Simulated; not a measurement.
A plane-wave DFT run (scalar-relativistic PAW potentials unless the input names others): input and command.

```yaml
crystal:
  lattice:
    - [3.7711622439, 0.0, 0.0]
    - [0.0, 3.7711622439, 0.0]
    - [0.0, 0.0, 5.8040391111]
  atoms:
    - { symbol: Fe, position: [0.0, 0.0, 0.0], spin: 0.97 }
    - { symbol: Fe, position: [0.5, 0.5, 0.0], spin: 0.97 }
    - { symbol: Fe, position: [0.0, 0.5, 0.3066389849], spin: 2.73 }
    - { symbol: Fe, position: [0.5, 0.0, 0.6933610151], spin: 2.73 }
    - { symbol: As, position: [0.0, 0.5, 0.7381611769] }
    - { symbol: As, position: [0.5, 0.0, 0.2618388231] }
basis:
  ecutwfc: 420
kpoints:
  mp_grid: { grid: [10, 10, 6] }
hamiltonian:
  xc: pbe
  pseudopotentials: { kind: nc }
scf:
  occupations: { method: gaussian, width: 0.1 }
  max_iter: 50
output:
  forces: true
  eigenvalues: true
  stress: true
magnetization:
  spin_polarized: true
  spin_orbit: true
```

```bash
dft run input.yaml --threads 2 --pin off --max-ram 5120MiB --backend cpu --events-out ev --progress --plain --runs-dir out
```

Will this input run?

The program refuses it, because of spin-orbit coupling on scalar files and without noncollinear: true (magnetization: {"spin_polarized": true} → {"spin_polarized": true, "spin_orbit": true}; hamiltonian.pseudopotentials: not typed → {"kind": "nc"}). With the sound run's settings it is accepted.

Abridged log:
```
Error: 2 input errors — fix all and re-run
  1. inconsistent input (magnetization.spin_orbit, magnetization.noncollinear): true requires noncollinear: true — spin–orbit coupling acts on 2-spinor wavefunctions; set both flags
  2. inconsistent input (magnetization.spin_orbit, hamiltonian.pseudopotentials.kind): true requires a fully-relativistic hamiltonian.pseudopotentials.kind (nc_fr or paw_fr), or kind: all_electron without datasets and paw, which then solves Dirac's equation on LAPW. paw_fr resolves this project's PAW files (source: dft) by j as it reads them
```